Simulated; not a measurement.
A plane-wave DFT run (scalar-relativistic PAW potentials unless the input names others): input and command.

```yaml
crystal:
  lattice:
    - [0.0, 2.2, 2.2]
    - [2.2, 0.0, 2.2]
    - [2.2, 2.2, 0.0]
  atoms:
    - { symbol: Ba, position: [0.0, 0.0, 0.0] }
    - { symbol: O, position: [0.5, 0.5, 0.5] }
basis:
  ecutwfc: 500
kpoints:
  mp_grid: { grid: [8, 8, 8] }
hamiltonian:
  xc: r2scan
scf:
  occupations: { method: gaussian, width: 0.05 }
  max_iter: 50
output:
  forces: true
  eigenvalues: true
  stress: true
```

```bash
dft run input.yaml --threads 1 --pin off --max-ram 1228MiB --backend cpu --events-out ev --progress --plain --runs-dir out
```

Abridged log:
```
Basis set: ecut = 500 eV, 537 PW (Γ), exchange–correlation on 96×96×96 points (64 copies of the dense FFT grid, shifted against one another)
Bands: 12, of which v1, the nominal top of the filled ones, is band 8 counted from 1 (7 counted from 0)
Symmetry: 48 space group operations
k-points: 29 of 512
SCF iter   1: F=—  HF=-6527.338428 eV  |F-HF|=—  |Δ(HF+E_count)|=         —  Δρ=6.70e-3  dr2=4.39e-3  dr2_τ=2.49e-1  ethr=1.77e-3  ⟨swp⟩=7.9  Hψ=2964  notcnv=0
SCF iter   2: F=—  HF=-6527.635348 eV  |F-HF|=—  |Δ(HF+E_count)|=   2.97e-1  Δρ=1.07e-2  dr2=1.84e-2  dr2_τ=1.64e-3  ethr=2.74e-5  ⟨swp⟩=2.7  Hψ=1013  notcnv=0  defer=1
SCF iter   3: F=—  HF=-6527.634096 eV  |F-HF|=—  |Δ(HF+E_count)|=   1.25e-3  Δρ=3.66e-3  dr2=1.24e-3  dr2_τ=3.98e-4  ethr=2.74e-5  ⟨swp⟩=2.0  Hψ=665  notcnv=0  defer=1
SCF iter   4: F=—  HF=-6527.636211 eV  |F-HF|=—  |Δ(HF+E_count)|=   2.12e-3  Δρ=3.58e-3  dr2=2.28e-3  dr2_τ=1.85e-4  ethr=7.75e-6  ⟨swp⟩=2.4  Hψ=638  notcnv=0  defer=1
SCF iter   5: F=—  HF=-6527.635795 eV  |F-HF|=—  |Δ(HF+E_count)|=   4.16e-4  Δρ=5.22e-4  dr2=4.64e-5  dr2_τ=2.35e-6  ethr=7.75e-6  ⟨swp⟩=2.1  Hψ=463  notcnv=0  defer=1
SCF iter   6: F=—  HF=-6527.635789 eV  |F-HF|=—  |Δ(HF+E_count)|=   5.31e-6  Δρ=1.27e-4  dr2=2.75e-6  dr2_τ=2.63e-7  ethr=2.90e-7  ⟨swp⟩=2.2  Hψ=457  notcnv=0  defer=1
SCF iter   7: F=-6527.635789 eV  HF=-6527.635789 eV  |F-HF|=1.48e-8  |Δ(HF+E_count)|=   5.18e-7  Δρ=1.21e-5  dr2=1.98e-8  dr2_τ=2.98e-9  ethr=6.25e-10  ⟨swp⟩=4.4  Hψ=1798  notcnv=0
the search or the solves at the SCF's close seem to have found levels that the self-consistency loop had missed (the run counts 1). By its estimate they hold under 1e-12 electrons; where the run keeps them, the occupations were computed again with them
SCF 1 converged in 7 iterations: F = -6527.635789 eV  dr2 = 1.98e-8
SCF converged after 7 iterations
Free energy (F): -6527.635789 eV
Harris-Foulkes:  -6527.635789 eV  (|F-HF|=1.48e-8)
Internal energy: -6527.634206 eV  (E = F + TS)
E sigma→0 (E₀):  -6527.634998 eV
Entropy (-TS):   -0.001583 eV (-0.791 meV/atom)
Fermi energy:    22.012545 eV
--- Forces (eV/Å), atoms counted from 1 ---
  atom   1  Ba     0.00000000     0.00000000     0.00000000
  atom   2  O      0.00000000     0.00000000     0.00000000
--- Stress (GPa, compression-positive) ---
      215.709948       0.000000       0.000000
        0.000000     215.709948       0.000000
        0.000000       0.000000     215.709948
  P = ⅓ Tr σ = 215.7099 GPa (2157.099 kbar)
```

Task: The run was meant for a cell not far from equilibrium. What should be changed?

Result: The fault is a lattice far too small (lattice vectors times 0.800). Setting it back cures it. The run converged all the same, with an energy at zero smearing 4.2 eV/atom above the reference's, pressure 215.71 GPa, largest force 0.000 eV/Å, no gap on the mesh, so convergence alone doesn't show that an input is right. A reference run of the cell with lattice vectors 0.0000 2.7500 2.7500; 2.7500 0.0000 2.7500; 2.7500 2.7500 0.0000 Å and the atoms in their places converged with pressure 1.91 GPa, largest force 0.000 eV/Å, gap on the mesh 2.29 eV.

Time and hardware: of two timed runs behind this (inputs of 2 atoms), the shorter took 2 s of wall time and the longer 2.7 s, on one thread (processor not recorded). For example: r2SCAN single point, 2.7 s. The program was a development build.
